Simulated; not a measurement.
**ZrO2 under changes of volume**

One of the cells (14.862 Å³/atom); the others are scaled copies at fixed shape and fractional positions:

```
Zr O
1.0
     6.63501   -1.99278    0.00000
     6.63501    1.99278    0.00000
    -2.07637    0.00000    6.74435
Zr O
4 8
Direct
  0.89898 0.89898 0.78825
  0.80723 0.80723 0.21205
  0.19277 0.19277 0.78795
  0.10102 0.10102 0.21175
  0.94100 0.94100 0.12189
  0.35592 0.35592 0.79075
  0.87017 0.87017 0.49545
  0.73976 0.73976 0.85403
  0.26024 0.26024 0.14597
  0.12983 0.12983 0.50455
  0.64408 0.64408 0.20925
  0.05900 0.05900 0.87811
```

The cell comes from a database or a generator and needn't be the stable form of this composition.

* Program: an electronic-structure code
* Functional: PBE
* Potentials or basis: built-in PAW
* Cutoff: 420 eV (not typed: the program's choice for these potentials)
* k mesh: 7 × 7 × 4
* Occupations: fermi-dirac, width 0.05 eV
* Spin: no spin polarisation

```tsv
volume (Å³/atom)	energy over the lowest point (meV/atom)	pressure (GPa)	gap on the mesh (eV)	largest force (eV/Å)
13.971	49.69	15.5	4.72	0.387
14.268	25.49	10.7	4.62	0.266
14.565	9.66	6.4	4.53	0.152
14.862	1.40	2.5	4.43	0.086
15.160	0.00	-1.0	4.34	0.140
15.457	4.77	-4.1	4.25	0.231
15.754	?	?	?	?
```

**Question.** What does the run at 15.754 Å³/atom give?

**Answer.** Energy over the lowest point 15.09 meV/atom; pressure -7.0 GPa; gap on the mesh 4.16 eV; largest force 0.320 eV/Å.

Worked out: A Birch-Murnaghan fit of order 3 (a polynomial in V^(-2/3)) to the other rows has its minimum at 15.08 Å³/atom with B0 = V·E''(V) = 174 GPa and B' = 4.1 at fixed shape and positions, which overstates the stiffness. It gives 15.14 meV/atom at 15.754 Å³/atom, against the run's 15.09, and -dE/dV = -7.0 GPa, against -7.0. A straight line through the other rows of the gap, of slope -4.65 eV per unit of ln V, extrapolates to 4.16 eV, against the run's 4.16.

Energies are extrapolated to zero smearing.

Caveats: odd divisions of the mesh miss points on the zone boundary, where band edges often lie, so the gap on the mesh can be too wide.

A mesh can miss the band edges. Spin-orbit coupling on Zr is left out.

Run times: 7 timed runs behind this (PBE single point; inputs of 12 atoms) took 7.5 to 11 s of wall time each (median 8.1 s), on 4 threads of Arm Neoverse V2. Launch command: `dft run input.yaml --threads 4 --pin off --max-ram 11264MiB --backend cpu --events-out ev --progress --plain --runs-dir out`. The hosts were shared, and the program was a development build.
